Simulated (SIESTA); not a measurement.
The system is TaSiGe.

```
CELL_PARAMETERS angstrom
4.91063 0.00000 0.00000
-2.45532 4.25273 0.00000
0.00000 0.00000 6.70064
ATOMIC_POSITIONS crystal
Ta 0.83148 0.66295 0.83333
Ta 0.83148 0.16852 0.16667
Ta 0.33705 0.16852 0.50000
Ge 0.17184 0.34369 0.83333
Ge 0.17184 0.82815 0.16667
Ge 0.65631 0.82815 0.50000
Si 0.49563 0.99127 0.83333
Si 0.49563 0.50437 0.16667
Si 0.00873 0.50437 0.50000
```

The cell comes from a database or a generator and needn't be the stable form of this composition.

| Quantity | Value |
| --- | --- |
| Program | SIESTA 5.4.2 |
| Task | single point |
| Functional | PBEsol |
| Potentials or basis | PseudoDojo 0.4 standard (PBEsol files) |
| Basis | DZP (energy shift 0.003 Ry; two zetas on semicore shells) |
| Grid cutoff | 800 Ry |
| Energy shift | 0.003 Ry |
| k mesh | 6 × 6 × 4 |
| Occupations | fermi-dirac, width 0.05 eV |
| Spin | no spin polarisation |

On this cell: pressure -3.9 GPa; largest force 0.055 eV/Å; band gap on the k mesh none (metal or under the smearing width).

The same run follows on a disturbed copy (atoms moved at random, drawn with an rms of 0.05 Å):

```
Ta Ge Si
1.0
     4.91063    0.00000    0.00000
    -2.45532    4.25273    0.00000
     0.00000    0.00000    6.70064
Ta Ge Si
3 3 3
Direct
  0.83235 0.66131 0.83079
  0.83033 0.17025 0.17152
  0.33671 0.17789 0.50364
  0.17221 0.34833 0.82728
  0.18018 0.83301 0.16607
  0.65465 0.81749 0.50378
  0.50201 0.99251 0.83248
  0.49170 0.50409 0.16294
  0.01663 0.49902 0.49229
```

**Question.** What does the disturbed cell give?

**Answer.** The energy (extrapolated to zero smearing) moves by +13.8 meV/atom; pressure -3.6 GPa; largest force 1.227 eV/Å; band gap on the k mesh none (metal or under the smearing width).

Forces on the atoms (eV/Å):
```
Ta   0.172  0.080  0.282
Ta   0.268 -0.138 -0.621
Ta   0.702 -0.852 -0.534
Ge  -0.200 -0.204  0.718
Ge  -0.420 -0.009  0.003
Ge  -0.084  0.612 -0.469
Si  -0.123  0.109 -0.003
Si   0.216  0.027  0.078
Si  -0.533  0.377  0.546
```

Stress tensor (GPa, compression positive):
```
-3.94 -0.32 -0.01
-0.32 -3.68  0.33
-0.01  0.33 -3.22
```

Caveats: short orbitals over semicore shells can move pressures by several GPa; the basis of atomic orbitals isn't converged, which shifts pressures, moduli and gaps.

Cost: two timed runs behind this (PBEsol single point; inputs of 9 atoms) took 5.6 min of wall time each, on one thread of Intel Xeon 6975P-C (Granite Rapids). Launch command: `siesta TaSiGe.fdf > TaSiGe.out 2>&1`. The hosts were shared with other jobs.
